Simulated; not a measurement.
# SrHg: varying the input

Aim: change settings of a sound input for SrHg at random, sound and unsound, see how each run ends, and step back from each failure until it runs.

Method: DFT PBE, scalar-relativistic, plane waves, PAW for the reference; the trials change it, as their inputs show.

12 further runs of the same task are left out: 1 for a known fault of the program, 4 that didn't finish, 7 set aside as unsound or not needed.

## 1. The structure to begin with

The structure is cubic, space group Pm-3m (No. 221). Conventional cell: a = 3.963 Å, b = 3.963 Å, c = 3.963 Å, α = 90.00°, β = 90.00°, γ = 90.00°. Around Sr (site symmetry m-3m) lie 8 Hg at 3.43 Å. Hg (site symmetry m-3m) is surrounded by 8 Sr at 3.43 Å.

As a file:

```cif
data_structure
_symmetry_space_group_name_H-M 'Pm-3m'
_symmetry_Int_Tables_number 221
_cell_length_a 3.9630
_cell_length_b 3.9630
_cell_length_c 3.9630
_cell_angle_alpha 90.000
_cell_angle_beta 90.000
_cell_angle_gamma 90.000
_cell_volume 62.24
loop_
_atom_site_label
_atom_site_type_symbol
_atom_site_symmetry_multiplicity
_atom_site_Wyckoff_symbol
_atom_site_fract_x
_atom_site_fract_y
_atom_site_fract_z
_atom_site_occupancy
Sr1 Sr 1 b 0.50000 0.50000 0.50000 1
Hg1 Hg 1 a 0.00000 0.00000 0.00000 1
```

The structure comes from the Materials Project (structure only); it is used as listed.

## 2. The reference input

The input, input.yaml:

```yaml
crystal:
  lattice:
    - [3.96299693, 0.0, 0.0]
    - [0.0, 3.96299693, 0.0]
    - [0.0, 0.0, 3.96299693]
  atoms:
    - { symbol: Sr, position: [0.5, 0.5, 0.5] }
    - { symbol: Hg, position: [0.0, 0.0, 0.0] }
basis:
  ecutwfc: 420
kpoints:
  mp_grid: { grid: [4, 4, 4] }
hamiltonian:
  xc: pbe
scf:
  occupations: { method: gaussian, width: 0.1 }
output:
  forces: true
  stress: true
  eigenvalues: true
```

Its results, from an earlier run: -8679.3494 eV/atom at zero smearing, pressure 1.59 GPa, largest force 0.000 eV/Å, no gap on the mesh, in 6 SCF cycles and 1.8 s.

The inputs are trials, many of them unsound on purpose. Their numbers show the effect of the settings and aren't properties of the material. Energies are extrapolated to zero smearing. Many trials also carry a cap on SCF cycles, which stays when other changes are undone.

## 3. Trial 1

Edit input.yaml of step 2 so:

```diff
@@ -9,7 +9,9 @@
 basis:
-  ecutwfc: 420
+  ecutwfc: "20 Ha"
+  ecutrho_ratio: 12
 kpoints:
-  mp_grid: { grid: [4, 4, 4] }
+  mp_grid: { grid: [5, 5, 5] }
 hamiltonian:
   xc: pbe
+  dispersion: d3bj
 scf:
```

Launch:

```sh
$ dft run input.yaml --threads 1 --pin off --max-ram 1331MiB --backend cpu --events-out ev --progress --plain --runs-dir out
```

Standard output, cut to the lines that bear on the results:

```text
[...]
SCF converged after 6 iterations
Free energy (F): -17359.451375 eV
[...]
E sigma→0 (E₀):  -17359.447443 eV
Entropy (-TS):   -0.007863 eV (-3.932 meV/atom)
Fermi energy:    10.376943 eV
[...]
--- Forces (eV/Å), atoms counted from 1 ---
  atom   1  Sr    -0.00000000     0.00000000     0.00000000
  atom   2  Hg    -0.00000000    -0.00000000     0.00000000
[...]
--- Stress (GPa, compression-positive) ---
       -0.922767       0.000000       0.000000
        0.000000      -0.922767       0.000000
       -0.000000       0.000000      -0.922767
  P = ⅓ Tr σ = -0.9228 GPa (-9.228 kbar)
--- Band table (eV; the first three rows and the last of 10) ---
  k-point 0: bands = ["-104.7943", "-53.2085", "-53.2085", "-53.2085", "-25.3470", "-7.2824", "-7.2824", "-7.2824", "3.1284", "3.1284", "3.4561", "3.4561", "3.4561", "3.6932", "12.0777", "12.0777", "14.5774", "14.5774", "14.5774"]
[...]
```

Wall time 3.8 s (1 thread of an x86-64 CPU, shared host); peak memory 0.44 GiB.

The run converges in 6 SCF iterations on 10 irreducible k-points: pressure -0.92 GPa, no gap on the mesh.

## 4. Trial 2

Edit input.yaml of step 2 so:

```diff
@@ -11,3 +11,4 @@
 kpoints:
-  mp_grid: { grid: [4, 4, 4] }
+  mp_grid: { kspacing: 0.46 }
+  band_path: { path: [[0, 0, 0], [0.5, 0, 0], [0.5, 0.5, 0.5]], npoints: 4 }
 hamiltonian:
```

Launch:

```sh
$ dft run input.yaml --threads 1 --pin off --max-ram 1331MiB --backend cpu --events-out ev --progress --plain --runs-dir out
```

Standard output, cut to the lines that bear on the results:

```text
[...]
NSCF: frozen V_eff on 9 k-points
SCF converged after 6 iterations
Free energy (F): -17358.702605 eV
[...]
E sigma→0 (E₀):  -17358.698793 eV
Entropy (-TS):   -0.007623 eV (-3.811 meV/atom)
Fermi energy:    10.540262 eV
[...]
--- Forces (eV/Å), atoms counted from 1 ---
  atom   1  Sr     0.00000000    -0.00000000    -0.00000000
  atom   2  Hg     0.00000000    -0.00000000    -0.00000000
[...]
--- Stress (GPa, compression-positive) ---
        1.593746       0.000000       0.000000
        0.000000       1.593746       0.000000
        0.000000       0.000000       1.593746
  P = ⅓ Tr σ = 1.5937 GPa (15.937 kbar)
--- Band table (eV; the first three rows and the last of 10) ---
  k-point 0: bands = ["-104.7894", "-53.2052", "-53.2052", "-53.2052", "-25.3428", "-7.2783", "-7.2783", "-7.2783", "3.1285", "3.1285", "3.4574", "3.4574", "3.4574", "3.6910", "12.0652", "12.0652", "14.5779", "14.5779", "14.5779"]
[...]
```

It took 2.5 s on 1 thread of an x86-64 CPU, shared host; peak memory 0.3 GiB.

The run converges in 6 SCF iterations on 10 irreducible k-points: the reference's energy to 0.01 meV per atom, pressure 1.59 GPa, no gap on the mesh.

## 5. Trial 3

The input, input.yaml:

```yaml
crystal:
  lattice:
    - [3.7243438183, 0.0, 0.0]
    - [0.0, 3.7243438183, 0.0]
    - [0.0, 0.0, 3.7243438183]
  atoms:
    - { symbol: Sr, position: [0.5, 0.5, 0.5] }
    - { symbol: Hg, position: [0.0, 0.0, 0.0] }
  symmetry: { time_reversal: false }
basis:
  ecutwfc: 420
kpoints:
  mp_grid: { grid: [4, 4, 4] }
hamiltonian:
  xc: pbe
scf:
  occupations: { method: gaussian, width: 0.1 }
  max_iter: 3
  convergence: { accept_max_iter: true }
output:
  forces: true
  stress: true
  eigenvalues: true
```

Launch:

```sh
$ dft run input.yaml --threads 1 --pin off --max-ram 1331MiB --backend cpu --events-out ev --progress --plain --runs-dir out
```

Standard output:

```text
Error: inconsistent input (crystal.symmetry.time_reversal, crystal.symmetry.detect): time_reversal: false is refused where crystal.symmetry.detect is not typed false — with detection left on, false cannot take time reversal from the run: detection, or the section that takes its place, decides whether it is kept; type detect: false (a key that needs symmetry detection or time reversal refuses this as the deck is read) to solve every point of the mesh, or of kpoints.list, by itself, or drop time_reversal
```

Wall time 0.02 s (1 thread, shared host); peak memory 0.05 GiB.

The program refuses the input.

## 6. Trial 3, with the structure set back

Edit input.yaml of step 5 so:

```diff
@@ -2,5 +2,5 @@
   lattice:
-    - [3.7243438183, 0.0, 0.0]
-    - [0.0, 3.7243438183, 0.0]
-    - [0.0, 0.0, 3.7243438183]
+    - [3.96299693, 0.0, 0.0]
+    - [0.0, 3.96299693, 0.0]
+    - [0.0, 0.0, 3.96299693]
   atoms:
```

Launch:

```sh
$ dft run input.yaml --threads 1 --pin off --max-ram 1331MiB --backend cpu --events-out ev --progress --plain --runs-dir out
```

Standard output:

```text
Error: inconsistent input (crystal.symmetry.time_reversal, crystal.symmetry.detect): time_reversal: false is refused where crystal.symmetry.detect is not typed false — with detection left on, false cannot take time reversal from the run: detection, or the section that takes its place, decides whether it is kept; type detect: false (a key that needs symmetry detection or time reversal refuses this as the deck is read) to solve every point of the mesh, or of kpoints.list, by itself, or drop time_reversal
```

Run time: 0.03 s. Hardware: 1 thread, shared host; peak memory 0.05 GiB.

The program refuses the input.

## 7. Trial 3, with the symmetry keys set back

Edit input.yaml of step 6 so:

```diff
@@ -8,3 +8,2 @@
     - { symbol: Hg, position: [0.0, 0.0, 0.0] }
-  symmetry: { time_reversal: false }
 basis:
```

Launch:

```sh
$ dft run input.yaml --threads 1 --pin off --max-ram 1331MiB --backend cpu --events-out ev --progress --plain --runs-dir out
```

Standard output:

```text
Warning: output.stress: scf.convergence.accept_max_iter lets an SCF close with its threshold on dr2 unmet. What such a close leaves in the stress no threshold then bounds, and a free energy that looks settled does not show it. To mend it, remove scf.convergence.accept_max_iter
settings of this run that can trade accuracy for cost: scf.convergence.accept_max_iter: true. Do not mix this run's numbers with those of runs without the same settings; the input reference describes each key
Warning: RAYON_NUM_THREADS=1 ignored (pool sized by the plan → 1); use --threads N
Engine: dft, x86_64-unknown-linux-gnu
Pseudopotentials: kind: paw
Pseudopotential: Sr, paw, valence charge 10, recommended cutoff 420 eV (normal), Sr.paw
Pseudopotential: Hg, paw, valence charge 20, recommended cutoff 420 eV (normal), Hg.paw
Functional definition: PBE
  parameter kappa = 0.804
  parameter beta = 0.06672455060314922
  exchange = pbe_x(kappa = kappa, mu = beta*pi^2/3)
  correlation = pbe_c(beta = beta)
Crystal: 2 atoms, lattice volume = 62.240 Å³
Basis set: ecut = 420 eV, 1213 PW (Γ), exchange–correlation on 54×54×54 points (8 copies of the dense FFT grid, shifted against one another)
Bands: 19, of which v1, the nominal top of the filled ones, is band 15 counted from 1 (14 counted from 0)
Symmetry: 48 space group operations
Space group: Pm-3m (ITA 221), of the structure as read, at distance tolerance 4.0e-5 Å
k-points: 10 of 64
Non-local potential: Sr, projectors of the file, l = 0: 3, l = 1: 2, l = 2: 2
Non-local potential: Hg, projectors of the file, l = 0: 3, l = 1: 2, l = 2: 2, l = 3: 1
PAW form: soft (Blöchl's): semilocal exchange-correlation on the pseudo side does not see the compensation charge
PAW one-centre angular grid: Sr, 110 points (default); XC on 64 Gauss nodes
PAW one-centre angular grid: Hg, 590 points (default); XC on 64 Gauss nodes
Initial density: superposition of atomic densities (neutral atoms: chi_scale 0, normalization atom), corrected by the library's trained network
Initial wavefunctions: pseudopotential atomic-orbital guess
Functional: x = pbe(κ = 0.804, μ = 0.2195149727645171), c = pbe(β = 0.06672455060314922)
SCF iter   1: F=—  HF=-17358.702220 eV  |F-HF|=—  |Δ(HF+E_count)|=         —  Δρ=9.78e-4  dr2=5.94e-4  ethr=1.77e-3  ⟨swp⟩=5.5  Hψ=2145  notcnv=0
preconditioner: auto → Resta (q_TF=auto, 2.416 Å⁻¹)  ε∞=4.1  [insulator: Δε(μ)=0.491 eV  Ē_g=12.024 eV  σ=0.100 eV  W_gap=0.88  n_scr=18 (ndim 8)  ℏωp=21.0 eV  f_vac=0.000  D(μ)=1.53/eV (n_scr^D=6)  ε∞_Penn≈4.1]
SCF iter   2: F=—  HF=-17358.702461 eV  |F-HF|=—  |Δ(HF+E_count)|=   2.41e-4  Δρ=5.85e-4  dr2=2.15e-4  ethr=1.98e-6  ⟨swp⟩=3.2  Hψ=868  notcnv=0
SCF iter   3: F=-17358.702603 eV  HF=-17358.702603 eV  |F-HF|=8.33e-7  |Δ(HF+E_count)|=   1.41e-4  Δρ=9.29e-5  dr2=5.05e-6  ethr=7.16e-7  ⟨swp⟩=3.2  Hψ=809  notcnv=0
stopped at the declared iteration budget: scf.max_iter = 3 spent with dr2 = 5.0e-6 eV against the standard gate 1.0e-7 eV (scf.convergence.accept_max_iter; the run is reported unconverged — every observable carries the unconverged density's error)
SCF 1 stopped at its iteration budget after 3 iterations (unconverged): F = -17358.702603 eV  dr2 = 5.05e-6
SCF stopped at the declared iteration budget after 3 iterations (unconverged)
Free energy (F): -17358.702603 eV
Harris-Foulkes:  -17358.702603 eV  (|F-HF|=8.33e-7)
Internal energy: -17358.694980 eV  (E = F + TS)
E sigma→0 (E₀):  -17358.698792 eV
Entropy (-TS):   -0.007623 eV (-3.812 meV/atom)
Fermi energy:    10.540367 eV
--- Per-component energies (eV) ---
  E_band       = -559.213151
  E_kinetic    = 849.180121
  E_local      = -3801.225804  (includes V_loc(G=0)·N_el)
  E_nonlocal   = 272.794756
  E_hartree    = 1513.575703
  E_xc         = -394.451243
  E_vxc        = -425.251785  (∫ρ·V_xc dr)
  E_paw        = -12638.451378  (= ΣΔE_a)
  E_vpaw       = -481.786342  (= ΣTr[D̂ρ^β])
  E_aug_tail   = 0.000930  (compensation charges beyond the density's cutoff)
  E_ewald      = -3160.118065
  E_smearing   = -0.007623  (= −TS)
  E_closure    = 0.000000  (closes the sum)
  Σ components = -17358.702603   (vs F -17358.702603, Δ=0.00e0)
--- Forces (eV/Å), atoms counted from 1 ---
  atom   1  Sr    -0.00000000     0.00000000    -0.00000000
  atom   2  Hg    -0.00000000     0.00000000     0.00000000
  max |Σ_I F_I| component: 2.76e-22 eV/Å
--- Stress (GPa, compression-positive) ---
        1.592755       0.000000       0.000000
        0.000000       1.592755       0.000000
        0.000000       0.000000       1.592755
  P = ⅓ Tr σ = 1.5928 GPa (15.928 kbar)
--- Band table (eV; the first three rows and the last of 10) ---
  k-point 0: bands = ["-104.7921", "-53.2075", "-53.2075", "-53.2075", "-25.3415", "-7.2771", "-7.2771", "-7.2771", "3.1272", "3.1272", "3.4561", "3.4561", "3.4561", "3.6909", "12.0663", "12.0663", "14.5775", "14.5775", "14.5775"]
  k-point 1: bands = ["-104.7921", "-53.2079", "-53.2075", "-53.2075", "-25.3346", "-7.4097", "-7.2683", "-7.2683", "3.1601", "3.2746", "3.4235", "3.4235", "3.4696", "4.4221", "10.3575", "12.1012", "13.3533", "13.3533", "14.4009"]
  k-point 2: bands = ["-104.7921", "-53.2083", "-53.2074", "-53.2074", "-25.3276", "-7.5372", "-7.2595", "-7.2595", "3.1934", "3.3918", "3.3918", "3.4074", "3.4831", "5.8014", "7.9894", "12.1396", "12.7050", "12.7050", "15.7516"]
  k-point 9: bands = ["-104.7921", "-53.2082", "-53.2082", "-53.2082", "-25.3015", "-7.4625", "-7.4625", "-7.4625", "3.2870", "3.2870", "3.2870", "3.6961", "3.6961", "8.0085", "9.6061", "9.6061", "9.6061", "15.7292", "15.7292"]
settings of this run that can trade accuracy for cost: scf.convergence.accept_max_iter: true. Do not mix this run's numbers with those of runs without the same settings; the input reference describes each key
```

Run time: 2.7 s. Hardware: 1 thread of an x86-64 CPU, shared host; peak memory 0.3 GiB.

The run stops unconverged after 3 SCF iterations (the limit was accepted, so it prints numbers of an unconverged density).

With the SCF limits set back no drawn change is left, and the reference run shows that this converges.

## 8. Trial 4

The input, input.yaml:

```yaml
crystal:
  lattice:
    - [4.0151476069, 0.0, 0.0]
    - [0.0, 4.0151476069, 0.0]
    - [0.0, 0.0, 4.0151476069]
  atoms:
    - { symbol: Sr, position: [0.5, 0.5, 0.5], spin: 4.0 }
    - { symbol: Hg, position: [0.0, 0.0, 0.0] }
basis:
  ecutwfc: 240
kpoints:
  mp_grid: { grid: [1, 3, 2] }
  band_path: { path: [[0, 0, 0], [0.5, 0, 0], [0.5, 0.5, 0.5]], npoints: 4 }
hamiltonian:
  xc: pbe
scf:
  occupations: { method: gaussian, width: 0.1 }
  lower_state_search: "off"
  eigensolver: { real_solve: false }
  max_iter: 30
  convergence: { dr2_threshold: "1e-5 eV" }
output:
  forces: true
  stress: true
  eigenvalues: true
  populations: true
magnetization:
  spin_polarized: true
```

Launch:

```sh
$ dft run input.yaml --threads 1 --pin off --max-ram 1331MiB --backend cpu --events-out ev --progress --plain --runs-dir out
```

Standard output, cut to the lines that bear on the results:

```text
Warning: basis.ecutwfc = 240 eV is below the records' recommended 420 eV, and the density's cutoff is lower with it unless basis.ecutrho_ratio is high enough to keep the records' density cutoff: compare with a run at a higher cutoff
Warning: crystal.symmetry: narrowed to the stabiliser of the k-point mesh — unitary ops 48 → 8; excluded 40 operations that carry a point of the 1×3×2 mesh (shift [0, 0, 0]) off the mesh (the run samples exactly the mesh kpoints.mp_grid names, as under crystal.symmetry.detect: false, and [...]
Warning: scf.convergence.dr2_threshold = 1e-5 eV is looser than this run's default, which is 1e-7 eV or tighter. The error in the forces grows as the threshold's square root, so leave the key out unless less accurate forces are enough
Warning: output.stress: scf.convergence.dr2_threshold = 1e-5 eV is looser than the 2e-10 eV advised for a printed stress (1e-10 eV for each atom of the cell: 2). What an SCF threshold leaves in a stress goes as its square root, and in the free energy as the threshold itself, and one [...]
Warning: RAYON_NUM_THREADS=1 ignored (pool sized by the plan → 1); use --threads N
[...]
Pseudopotentials: kind: paw
Pseudopotential: Sr, paw, valence charge 10, recommended cutoff 420 eV (normal), Sr.paw
Pseudopotential: Hg, paw, valence charge 20, recommended cutoff 420 eV (normal), Hg.paw
Functional definition: PBE
[...]
spin-set hold released at iteration 7 (site moments contracting): the magnetisation degrees of freedom join the quasi-Newton model from the next iteration; the mixer history was flushed
[...]
SCF iter  13: F=-17357.765845 eV  HF=-17357.765845 eV  |F-HF|=8.18e-9  |Δ(HF+E_count)|=   2.36e-7  Δρ=1.71e-6 (↑1.71e-6 ↓1.63e-6)  dr2=1.74e-9  dr2_m=1.30e-9  M=0.333 μB ∫|m|=0.361 μB  ethr=6.33e-11  ⟨swp⟩=1.4  Hψ=507  notcnv=0
[...]
NSCF: frozen V_eff on 9 k-points
SCF converged after 13 iterations
Magnetization: 0.3331 μB (15.1666 up, 14.8334 down)
Absolute magnetization: 0.3631 μB (∫|ρ↑−ρ↓|, with the PAW one-centre terms)
Spin contamination: 0.0018 ħ² per cell (⟨S²⟩ above its minimum at these occupations)
Per-site moments (μB) at R_I (Å): [(0.054207873611045794, 1.4343531788518744), (0.09134084152627764, 1.4343531788518744)]
Free energy (F): -17357.765845 eV
[...]
E sigma→0 (E₀):  -17357.765817 eV
Entropy (-TS):   -0.000055 eV (-0.028 meV/atom)
Fermi energy:    10.585380 eV
[...]
--- Forces (eV/Å), atoms counted from 1 ---
  atom   1  Sr    -0.00000000     0.00000000     0.00000000
  atom   2  Hg     0.00000000     0.00000000     0.00000000
[...]
--- Stress (GPa, compression-positive) ---
      -16.601616       0.000000       0.000000
        0.000000      11.193138       0.000000
        0.000000       0.000000       4.962241
  P = ⅓ Tr σ = -0.1487 GPa (-1.487 kbar)
--- Band table (eV; the first three rows and the last of 8) ---
[... band rows left out ...]
[...]
--- Löwdin populations: 2 sites ---
  site symbol       q [e]    m [muB]
     0     Sr      9.5698     0.0005
     1     Hg     19.7256    -0.0023
  spilling = 0.023484 (of n_electrons = 30.000000)
```

It took 4.2 s on 1 thread of an x86-64 CPU, shared host; peak memory 0.29 GiB.

The run converges in 13 SCF iterations on 4 irreducible k-points: energy 466 meV per atom above the reference, pressure -0.15 GPa, no gap on the mesh, cell moment 0.33 μB. It warns that the cutoff lies under the recommended one; that the count of filled bands differs between k-points; that the SCF threshold is loose for the forces; that the starting moments were lost; that the mesh lowers the symmetry; that the typed SCF threshold is loose for the stress.

## 9. Trial 5

Edit input.yaml of step 2 so:

```diff
@@ -9,5 +9,5 @@
 basis:
-  ecutwfc: 420
+  ecutwfc: 60
 kpoints:
-  mp_grid: { grid: [4, 4, 4] }
+  mp_grid: { grid: [2, 5, 2], shift: [0.5, 0.5, 0.5] }
 hamiltonian:
@@ -16,2 +16,3 @@
   occupations: { method: gaussian, width: 0.1 }
+  max_iter: 96
 output:
@@ -20 +21,2 @@
   eigenvalues: true
+accuracy: high
```

Launch:

```sh
$ dft run input.yaml --threads 1 --pin off --max-ram 1331MiB --backend cpu --events-out ev --progress --plain --runs-dir out
```

Standard output, cut to the lines that bear on the results:

```text
Warning: basis.ecutwfc = 60 eV is below the records' recommended 420 eV, and the density's cutoff is lower with it unless basis.ecutrho_ratio is high enough to keep the records' density cutoff: compare with a run at a higher cutoff
Warning: crystal.symmetry: narrowed to the stabiliser of the k-point mesh — unitary ops 48 → 16; excluded 32 operations that carry a point of the 2×5×2 mesh (shift [0.5, 0.5, 0.5]) off the mesh (the run samples exactly the mesh kpoints.mp_grid names, as under crystal.symmetry.detect: [...]
Warning: RAYON_NUM_THREADS=1 ignored (pool sized by the plan → 1); use --threads N
[...]
Pseudopotentials: kind: paw
Pseudopotential: Sr, paw, valence charge 10, recommended cutoff 420 eV (normal), Sr.paw
Pseudopotential: Hg, paw, valence charge 20, recommended cutoff 420 eV (normal), Hg.paw
Functional definition: PBE
[...]
Crystal: 2 atoms, lattice volume = 62.240 Å³
Basis set: ecut = 60 eV, 81 PW (Γ), exchange–correlation on 30×30×30 points (8 copies of the dense FFT grid, shifted against one another)
Bands: 19, of which v1, the nominal top of the filled ones, is band 15 counted from 1 (14 counted from 0)
Symmetry: 16 space group operations
k-points: 3 of 20
[...]
SCF iter   1: F=—  HF=-16984.001354 eV  |F-HF|=—  |Δ(HF+E_count)|=         —  Δρ=9.28e-1  dr2=7.11e2  ethr=1.77e-3  ⟨swp⟩=1.0  Hψ=196  notcnv=0
[...]
SCF iter  12: F=-16525.242738 eV  HF=-16525.242738 eV  |F-HF|=3.64e-12  |Δ(HF+E_count)|=    0.00e0  Δρ=4.87e-8  dr2=1.63e-12  ethr=1.00e-12  ⟨swp⟩=4.3  Hψ=189  notcnv=0
[...]
SCF converged after 12 iterations
Free energy (F): -16525.242738 eV
[...]
E sigma→0 (E₀):  -16525.242738 eV
Entropy (-TS):   -0.000000 eV (-0.000 meV/atom)
Fermi energy:    18.333789 eV
[...]
--- Forces (eV/Å), atoms counted from 1 ---
  atom   1  Sr     0.00000000     0.00000000     0.00000000
  atom   2  Hg    -0.00000000     0.00000000     0.00000000
[...]
--- Stress (GPa, compression-positive) ---
       -8.422092       0.000000       0.000000
        0.000000     -36.293897       0.000000
        0.000000       0.000000      -8.422092
  P = ⅓ Tr σ = -17.7127 GPa (-177.127 kbar)
--- Band table (eV) ---
  k-point 0: bands = ["-157.2850", "-88.0122", "-85.5110", "-80.5376", "-28.0947", "-1.8936", "-0.5651", "-0.1578", "2.0668", "3.2663", "4.2939", "6.4867", "6.6464", "8.9621", "17.3426", "18.8722", "20.3491", "21.1701", "23.1030"]
[...]
```

Wall time 0.99 s (1 thread of an x86-64 CPU, shared host); peak memory 0.27 GiB.

The run converges in 12 SCF iterations on 3 irreducible k-points: energy 417 eV per atom above the reference, pressure -17.71 GPa, gap between the k-points 0.76 eV. It warns that the cutoff lies under the recommended one; that the mesh lowers the symmetry.

[end of part 1 of 2]
